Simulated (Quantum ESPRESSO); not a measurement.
# ZrSe2 (P-3m1) in Quantum ESPRESSO: settings compared, part 3 of 4

Quantum ESPRESSO 7.5.

### 4 Band structure, PBE, spin-orbit coupling, no magnetisation

Input file pw.in:

```
&CONTROL
  calculation = 'scf'
  prefix = 'pwscf'
  outdir = './tmp'
  pseudo_dir = './pseudo'
  tprnfor = .true.
  tstress = .true.
  disk_io = 'low'
/
&SYSTEM
  ibrav = 0
  nat = 3
  ntyp = 2
  ecutwfc = 86
  nbnd = 62
  occupations = 'smearing'
  smearing = 'fd'
  degauss = 0.00367493
  noncolin = .true.
  lspinorb = .true.
/
&ELECTRONS
  conv_thr = 6d-10
  electron_maxstep = 120
  mixing_beta = 0.5
/
ATOMIC_SPECIES
Zr    91.2240 Zr.upf
Se    78.9710 Se.upf
CELL_PARAMETERS angstrom
   3.7980000000    0.0000000000    0.0000000000
  -1.8990000000    3.2891644836    0.0000000000
   0.0000000000    0.0000000000    6.1920000000
ATOMIC_POSITIONS angstrom
Zr     0.0000000000    0.0000000000    0.0000000000
Se     1.8990000002    1.0963881611    4.6440000000
Se    -0.0000000002    2.1927763225    1.5480000000
K_POINTS automatic
7 7 4 0 0 0
```

Input file bands.in:

```
&CONTROL
  calculation = 'bands'
  prefix = 'pwscf'
  outdir = './tmp'
  pseudo_dir = './pseudo'
  disk_io = 'low'
  verbosity = 'high'
/
&SYSTEM
  ibrav = 0
  nat = 3
  ntyp = 2
  ecutwfc = 86
  nbnd = 62
  occupations = 'smearing'
  smearing = 'fd'
  degauss = 0.00367493
  noncolin = .true.
  lspinorb = .true.
/
&ELECTRONS
  conv_thr = 1d-08
  electron_maxstep = 120
  mixing_beta = 0.5
  diago_full_acc = .true.
/
ATOMIC_SPECIES
Zr    91.2240 Zr.upf
Se    78.9710 Se.upf
CELL_PARAMETERS angstrom
   3.7980000000    0.0000000000    0.0000000000
  -1.8990000000    3.2891644836    0.0000000000
   0.0000000000    0.0000000000    6.1920000000
ATOMIC_POSITIONS angstrom
Zr     0.0000000000    0.0000000000    0.0000000000
Se     1.8990000002    1.0963881611    4.6440000000
Se    -0.0000000002    2.1927763225    1.5480000000
K_POINTS crystal
60
 0.0000000000  0.0000000000  0.0000000000 1
 0.0625000000  0.0000000000  0.0000000000 1
 0.1250000000  0.0000000000  0.0000000000 1
 0.1875000000  0.0000000000  0.0000000000 1
 0.2500000000  0.0000000000  0.0000000000 1
 0.3125000000  0.0000000000  0.0000000000 1
 0.3750000000  0.0000000000  0.0000000000 1
 0.4375000000  0.0000000000  0.0000000000 1
 0.5000000000  0.0000000000  0.0000000000 1
 0.4583333333  0.0833333333  0.0000000000 1
 0.4166666667  0.1666666667  0.0000000000 1
 0.3750000000  0.2500000000  0.0000000000 1
 0.3333333333  0.3333333333  0.0000000000 1
 0.2962962963  0.2962962963  0.0000000000 1
 0.2592592593  0.2592592593  0.0000000000 1
 0.2222222222  0.2222222222  0.0000000000 1
 0.1851851852  0.1851851852  0.0000000000 1
 0.1481481481  0.1481481481  0.0000000000 1
 0.1111111111  0.1111111111  0.0000000000 1
 0.0740740741  0.0740740741  0.0000000000 1
 0.0370370370  0.0370370370  0.0000000000 1
 0.0000000000  0.0000000000  0.0000000000 1
 0.0000000000  0.0000000000  0.1250000000 1
 0.0000000000  0.0000000000  0.2500000000 1
 0.0000000000  0.0000000000  0.3750000000 1
 0.0000000000  0.0000000000  0.5000000000 1
 0.0625000000  0.0000000000  0.5000000000 1
 0.1250000000  0.0000000000  0.5000000000 1
 0.1875000000  0.0000000000  0.5000000000 1
 0.2500000000  0.0000000000  0.5000000000 1
 0.3125000000  0.0000000000  0.5000000000 1
 0.3750000000  0.0000000000  0.5000000000 1
 0.4375000000  0.0000000000  0.5000000000 1
 0.5000000000  0.0000000000  0.5000000000 1
 0.4666666667  0.0666666667  0.5000000000 1
 0.4333333333  0.1333333333  0.5000000000 1
 0.4000000000  0.2000000000  0.5000000000 1
 0.3666666667  0.2666666667  0.5000000000 1
 0.3333333333  0.3333333333  0.5000000000 1
 0.3000000000  0.3000000000  0.5000000000 1
 0.2666666667  0.2666666667  0.5000000000 1
 0.2333333333  0.2333333333  0.5000000000 1
 0.2000000000  0.2000000000  0.5000000000 1
 0.1666666667  0.1666666667  0.5000000000 1
 0.1333333333  0.1333333333  0.5000000000 1
 0.1000000000  0.1000000000  0.5000000000 1
 0.0666666667  0.0666666667  0.5000000000 1
 0.0333333333  0.0333333333  0.5000000000 1
 0.0000000000  0.0000000000  0.5000000000 1
 0.5000000000  0.0000000000  0.5000000000 1
 0.5000000000  0.0000000000  0.4000000000 1
 0.5000000000  0.0000000000  0.3000000000 1
 0.5000000000  0.0000000000  0.2000000000 1
 0.5000000000  0.0000000000  0.1000000000 1
 0.5000000000  0.0000000000  0.0000000000 1
 0.3333333333  0.3333333333  0.0000000000 1
 0.3333333333  0.3333333333  0.1250000000 1
 0.3333333333  0.3333333333  0.2500000000 1
 0.3333333333  0.3333333333  0.3750000000 1
 0.3333333333  0.3333333333  0.5000000000 1
```

Potentials or basis: PseudoDojo 0.4 FR PBE standard.

Run with:

```bash
$ OMP_NUM_THREADS=1 pw.x -in pw.in > pw.out
$ OMP_NUM_THREADS=1 pw.x -in bands.in > bands.out
```

pw.out:

```text
This program is part of the open-source Quantum ESPRESSO suite
     for quantum simulation of materials; please cite
         "P. Giannozzi et al., J. Phys.:Condens. Matter 21 395502 (2009);
         "P. Giannozzi et al., J. Phys.:Condens. Matter 29 465901 (2017);
         "P. Giannozzi et al., J. Chem. Phys. 152 154105 (2020);
     in publications or presentations arising from this work. More details at

     Message from routine setup:
     using ibrav=0 with symmetry is DISCOURAGED, use correct ibrav instead

     G-vector sticks info
     --------------------
     sticks:   dense  smooth     PW     G-vecs:    dense   smooth      PW
     Sum        1225    1225    349                56217    56217    8449

     Using Slab Decomposition

     bravais-lattice index     =            0
     lattice parameter (alat)  =       7.1772  a.u.
     unit-cell volume          =     521.9971 (a.u.)^3
     number of atoms/cell      =            3
     number of atomic types    =            2
     number of electrons       =        44.00
     number of Kohn-Sham states=           62
     kinetic-energy cutoff     =      86.0000  Ry
     charge density cutoff     =     344.0000  Ry
     scf convergence threshold =      6.0E-10
     mixing beta               =       0.5000
     number of iterations used =            8  plain     mixing
     Exchange-correlation= PBE
                           (   1   4   3   4   0   0   0)
     Non magnetic calculation with spin-orbit

     celldm(1)=   7.177180  celldm(2)=   0.000000  celldm(3)=   0.000000
     celldm(4)=   0.000000  celldm(5)=   0.000000  celldm(6)=   0.000000

     crystal axes: (cart. coord. in units of alat)
               a(1) = (   1.000000   0.000000   0.000000 )
               a(2) = (  -0.500000   0.866025   0.000000 )
               a(3) = (   0.000000   0.000000   1.630332 )

     reciprocal axes: (cart. coord. in units 2 pi/alat)
               b(1) = (  1.000000  0.577350 -0.000000 )
               b(2) = (  0.000000  1.154701  0.000000 )
               b(3) = (  0.000000 -0.000000  0.613372 )

     PseudoPot. # 1 for Zr read from file:
     Zr.upf
     Pseudo is Norm-conserving + core correction, Zval = 12.0
     Generated using ONCVPSP code by D. R. Hamann
     Using radial grid of 1622 points, 10 beta functions with:
                l(1) =   0
                l(2) =   0
                l(3) =   1
                l(4) =   1
                l(5) =   1
                l(6) =   1
                l(7) =   2
                l(8) =   2
                l(9) =   2
               l(10) =   2

     PseudoPot. # 2 for Se read from file:
     Se.upf
     Pseudo is Norm-conserving + core correction, Zval = 16.0
     Generated using ONCVPSP code by D. R. Hamann
     Using radial grid of 1214 points, 10 beta functions with:
                l(1) =   0
                l(2) =   0
                l(3) =   1
                l(4) =   1
                l(5) =   1
                l(6) =   1
                l(7) =   2
                l(8) =   2
                l(9) =   2
               l(10) =   2

     atomic species   valence    mass     pseudopotential
     Zr               12.00    91.22400     Zr( 1.00)
     Se               16.00    78.97100     Se( 1.00)

     12 Sym. Ops., with inversion, found

   Cartesian axes

     site n.     atom                  positions (alat units)
         1        Zr     tau(   1) = (   0.0000000   0.0000000   0.0000000  )
         2        Se     tau(   2) = (   0.5000000   0.2886751   1.2227488  )
         3        Se     tau(   3) = (  -0.0000000   0.5773503   0.4075829  )

     number of k points=    28  Fermi-Dirac smearing, width (Ry)=  0.0037
                       cart. coord. in units 2pi/alat
        k(    1) = (   0.0000000   0.0000000   0.0000000), wk =   0.0051020
        k(    2) = (   0.0000000   0.0000000   0.1533430), wk =   0.0102041
        k(    3) = (   0.0000000   0.0000000  -0.3066860), wk =   0.0051020
        k(    4) = (   0.0000000   0.1649572   0.0000000), wk =   0.0306122
[... 50 lines left out ...]
     estimated scf accuracy    <          1.8E-09 Ry

     iteration # 10     ecut=    86.00 Ry     beta= 0.50
     Davidson diagonalization with overlap
     ethr =  3.98E-12,  avg # of iterations =  2.0

     End of self-consistent calculation

          k = 0.0000 0.0000 0.0000 (  7043 PWs)   bands (ev):

   -40.3589 -40.3589 -38.3805 -38.3805 -38.3805 -38.3805 -38.3761 -38.3761
   -38.3758 -38.3758 -37.4884 -37.4884 -37.4882 -37.4882 -37.4858 -37.4858
   -37.4855 -37.4855 -37.4795 -37.4795 -37.4792 -37.4792 -19.5531 -19.5531
   -17.8277 -17.8277 -17.7480 -17.7480  -4.1194  -4.1194  -2.8620  -2.8620
     4.4193   4.4193   6.2971   6.2971   6.4298   6.4298   8.7378   8.7378
     9.2018   9.2018   9.2366   9.2366  10.1380  10.1380  10.1479  10.1479
    10.6867  10.6867  13.3681  13.3681  13.4895  13.4895  13.8420  13.8420
    14.1600  14.1600  18.0323  18.0323  18.1034  18.1034

          k = 0.0000 0.0000 0.1533 (  7049 PWs)   bands (ev):

   -40.3589 -40.3589 -38.3805 -38.3805 -38.3804 -38.3804 -38.3760 -38.3760
   -38.3758 -38.3758 -37.4884 -37.4884 -37.4882 -37.4882 -37.4858 -37.4858
   -37.4856 -37.4856 -37.4795 -37.4795 -37.4792 -37.4792 -19.5532 -19.5532
   -17.8278 -17.8278 -17.7480 -17.7480  -4.0126  -4.0126  -3.0250  -3.0250
     4.8422   4.8422   6.3212   6.3212   6.4520   6.4520   8.0385   8.0385
     8.8433   8.8433   9.1160   9.1160  10.1273  10.1273  10.1342  10.1342
    10.9661  10.9661  13.5521  13.5521  13.6851  13.6851  14.3487  14.3487
    14.7171  14.7171  18.1310  18.1310  18.2190  18.2190
[... 256 lines left out ...]
   -40.3531 -40.3531 -38.3803 -38.3803 -38.3799 -38.3799 -38.3760 -38.3760
   -38.3753 -38.3753 -37.4881 -37.4881 -37.4877 -37.4877 -37.4858 -37.4858
   -37.4850 -37.4850 -37.4793 -37.4793 -37.4790 -37.4790 -19.5836 -19.5836
   -17.8574 -17.8574 -17.7992 -17.7992  -3.3901  -3.3901  -3.0576  -3.0576
     5.3871   5.3871   5.6730   5.6730   6.4513   6.4513   6.6547   6.6547
     7.7287   7.7287   7.9140   7.9140   9.8966   9.8966  11.3356  11.3356
    11.4796  11.4796  13.6310  13.6310  13.7734  13.7734  15.5928  15.5928
    17.0507  17.0507  17.7570  17.7570  18.5829  18.5829

          k = 0.0000 0.4949-0.1533 (  7017 PWs)   bands (ev):

   -40.3499 -40.3499 -38.3803 -38.3803 -38.3796 -38.3796 -38.3760 -38.3760
   -38.3750 -38.3750 -37.4880 -37.4880 -37.4874 -37.4874 -37.4858 -37.4858
   -37.4846 -37.4846 -37.4792 -37.4792 -37.4790 -37.4790 -19.6017 -19.6017
   -17.8943 -17.8943 -17.8042 -17.8042  -3.1499  -3.1499  -2.9105  -2.9105
     4.6328   4.6328   5.7633   5.7633   6.5000   6.5000   6.6725   6.6725
     7.2286   7.2286   7.8632   7.8632   9.6714   9.6714  11.5821  11.5821
    11.8568  11.8568  13.8756  13.8756  14.2910  14.2910  14.7999  14.7999
    16.0867  16.0867  17.1725  17.1725  18.6247  18.6247

          k =-0.1429 0.4124-0.1533 (  7024 PWs)   bands (ev):

   -40.3506 -40.3506 -38.3802 -38.3802 -38.3797 -38.3797 -38.3760 -38.3760
   -38.3751 -38.3751 -37.4880 -37.4880 -37.4876 -37.4876 -37.4858 -37.4858
   -37.4847 -37.4847 -37.4792 -37.4792 -37.4790 -37.4790 -19.5971 -19.5971
   -17.8767 -17.8767 -17.8135 -17.8135  -3.1098  -3.1098  -3.0437  -3.0437
     5.1320   5.1320   5.5784   5.5784   6.3996   6.3996   6.7546   6.7546
     7.0458   7.0458   7.6263   7.6263  10.4247  10.4247  11.1169  11.1169
    11.8324  11.8324  13.1834  13.1834  14.2302  14.2302  15.7218  15.7218
    17.1065  17.1065  17.6435  17.6435  18.1319  18.1319

     the Fermi energy is     9.3418 ev

!    total energy              =    -586.39305203 Ry
     estimated scf accuracy    <          1.2E-11 Ry
     smearing contrib. (-TS)   =      -0.00007029 Ry
     internal energy E=F+TS    =    -586.39298174 Ry

     The total energy is F=E-TS. E is the sum of the following terms:
     one-electron contribution =    -323.30206202 Ry
     hartree contribution      =     171.55808429 Ry
     xc contribution           =    -116.89221000 Ry
     ewald contribution        =    -317.75679400 Ry

     convergence has been achieved in  10 iterations

     Forces acting on atoms (cartesian axes, Ry/au):

     atom    1 type  1   force =    -0.00000000    0.00000000    0.00000000
     atom    2 type  2   force =     0.00000000   -0.00000000   -0.01145550
     atom    3 type  2   force =    -0.00000000   -0.00000000    0.01145550

     Total force =     0.016201     Total SCF correction =     0.000005

     Computing stress (Cartesian axis) and pressure

          total   stress  (Ry/bohr**3)                   (kbar)     P=       20.68
   0.00010410   0.00000000  -0.00000000           15.31        0.00       -0.00
   0.00000000   0.00010410  -0.00000000            0.00       15.31       -0.00
  -0.00000000  -0.00000000   0.00021345           -0.00       -0.00       31.40

=------------------------------------------------------------------------------=
   JOB DONE.
=------------------------------------------------------------------------------=
```

It took 15 min on 1 thread of Intel Xeon Platinum 8488C (Sapphire Rapids), shared host; peak memory 0.89 GiB.

Results:

- Free energy: -7978.2839 eV
- Pressure: 2.1 GPa
- Largest force: 0.295 eV/Å
- Band gap on the k mesh: 0.29 eV, indirect (least direct gap 0.90 eV)
- Band gap along the path: 0.23 eV, indirect (least direct gap 0.90 eV)

Forces in eV/Å, atoms in the order of the input:
```
Zr   0.000  0.000  0.000
Se   0.000  0.000 -0.295
Se   0.000  0.000  0.295
```

Stress tensor (GPa, compression positive):
```
1.53 0.00 0.00
0.00 1.53 0.00
0.00 0.00 3.14
```

Levels at the corners of the path, in eV from the valence-band top:
```
point  band 40  band 41  band 42  band 43  band 44  band 45  band 46  band 47  band 48  band 49
    Γ    -0.50    -0.03    -0.03     0.00     0.00     0.90     0.90     0.91     0.91     1.45
    M    -2.62    -2.29    -2.29    -1.48    -1.48     0.43     0.43     2.37     2.37     2.72
    K    -2.46    -2.43    -2.43    -1.88    -1.88     1.55     1.55     2.41     2.41     2.51
    Γ    -0.50    -0.03    -0.03     0.00     0.00     0.90     0.90     0.91     0.91     1.45
    A    -2.22    -0.50    -0.50    -0.20    -0.20     0.88     0.88     0.88     0.88     1.83
    L    -2.63    -1.31    -1.31    -1.00    -1.00     0.23     0.23     2.36     2.36     2.70
    H    -2.51    -2.15    -2.15    -2.11    -2.11     1.62     1.62     2.02     2.02     2.11
    A    -2.22    -0.50    -0.50    -0.20    -0.20     0.88     0.88     0.88     0.88     1.83
    L    -2.63    -1.31    -1.31    -1.00    -1.00     0.23     0.23     2.36     2.36     2.70
    M    -2.62    -2.29    -2.29    -1.48    -1.48     0.43     0.43     2.37     2.37     2.72
    K    -2.46    -2.43    -2.43    -1.88    -1.88     1.55     1.55     2.41     2.41     2.51
    H    -2.51    -2.15    -2.15    -2.11    -2.11     1.62     1.62     2.02     2.02     2.11
```

Caveat: this functional lacks dispersion, which binds the layers, so the pressure and a relaxed spacing across them are unreliable.

[end of part 3 of 4]
